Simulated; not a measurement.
Crystal: Ca.

```xyz
1
Lattice="-2.2400 2.2400 2.2400 2.2400 -2.2400 2.2400 2.2400 2.2400 -2.2400" Properties=species:S:1:pos:R:3 pbc="T T T"
Ca    0.0000    0.0000    0.0000
```

This isn't the form of Ca at room conditions, which is fcc.

* Program: an electronic-structure code
* Task: relaxation of cell and atoms
* Functional: LDA
* Potentials or basis: all-electron LAPW, scalar-relativistic
* Basis error allowed: 0.001 eV/atom
* k mesh: 8 × 8 × 8
* Occupations: fermi-dirac, width 0.05 eV
* Spin: no spin polarisation

At the start: volume 44.96 Å³/atom.

**Question.** How do energy, volume and symmetry change on relaxing?

**Answer.** Over 6 steps the energy falls by 65.3 meV/atom and the volume is 37.52 Å³/atom (-16.5 %); space group Im-3m (No. 229, to 0.05 Å).

The path:
| step | energy change (eV) | largest force (eV/Å) | volume (Å³) |
| --- | --- | --- | --- |
| 1 | 0.0000 | 0.0000 | 44.96 |
| 2 | -0.0371 | 0.0000 | 42.18 |
| 3 | -0.0637 | 0.0000 | 36.54 |
| 4 | -0.0652 | 0.0000 | 37.66 |
| 5 | -0.0653 | 0.0000 | 37.52 |
| 6 | -0.0653 | 0.0000 | 37.52 |

Final structure:
```
Ca
1.0
    -2.10903    2.10903    2.10903
     2.10903   -2.10903    2.10903
     2.10903    2.10903   -2.10903
Ca
1
Direct
  0.00000 0.00000 0.00000
```

Caveat: the volume moved by over 15 %.

Timing: the LDA cell relaxation behind this took 3.9 s of wall time on one thread of Arm Neoverse V2, with a peak memory of 0.2 GiB. Launch command: `dft run input.yaml --threads 1 --pin off --max-ram 3072MiB --backend cpu --events-out ev --progress --plain --runs-dir out`. The host was shared, and the program was a development build.
